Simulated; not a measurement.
Runs of the program on NbTe2. The structure is trigonal, space group P-3m1 (No. 164). The conventional cell has a = 3.720 Å, b = 3.720 Å, c = 7.148 Å, α = 90.00°, β = 90.00°, γ = 120.00°. Around Te (site symmetry 3m) lie 3 Nb at 2.81 Å. Nb (site symmetry -3m) has 6 Te at 2.81 Å as nearest neighbours. Measurements of this composition are mostly on another form, of space group No. 12.

| task | level | spin | cutoff (eV) | points for each segment of the path | gap on the mesh (eV) | pressure (GPa) | largest force (eV/Å) |
| --- | --- | --- | --- | --- | --- | --- | --- |
| phonons | PBEsol | off | 420 | - | none | - | - |
| band structure | r2SCAN | off | 500 | 14 | none | (a) | 0.08 |
| band structure | LDA | off | 420 | 14 | none | (b) | 0.31 |
| band structure | PBEsol | SOC, no magnetisation | 420 | 14 | none | -3.4 | 0.12 |

Alike in all rows: potentials or basis built-in PAW; cell as given; k mesh 8 × 8 × 4; smearing fermi-dirac 0.05 eV.

Task: Fill in the values left out.

Result: (a) -0.6; (b) -5.1.

Caveats: the PAW data sets come from PBE, with cores solved anew for the run's functional, which leaves a small shift of forces and pressure; this functional lacks dispersion, which binds the layers, so the pressure and a relaxed spacing across them are unreliable (some runs); spin-orbit coupling is left out, which moves the levels of the heavy elements (some runs).

A k mesh can miss the band edges, and rows without SOC leave out spin-orbit coupling on Nb, Te.

A gap of «none» marks a metal or a gap under the smearing width.

Wall time of the runs: LDA band structure (3 atoms), 6.7 s; r2SCAN band structure (3 atoms), 8.2 s; PBEsol phonon run, 31 s; PBEsol band structure with spin-orbit coupling (3 atoms), 40 s. They ran on 2 threads of AMD EPYC 7R13 (Zen 3). Launch command: `dft run input.yaml --threads 2 --pin off --max-ram 5632MiB --backend cpu --events-out ev --progress --plain --runs-dir out`. This isn't a like-for-like benchmark. The hosts were shared with other jobs. The program was a development build.
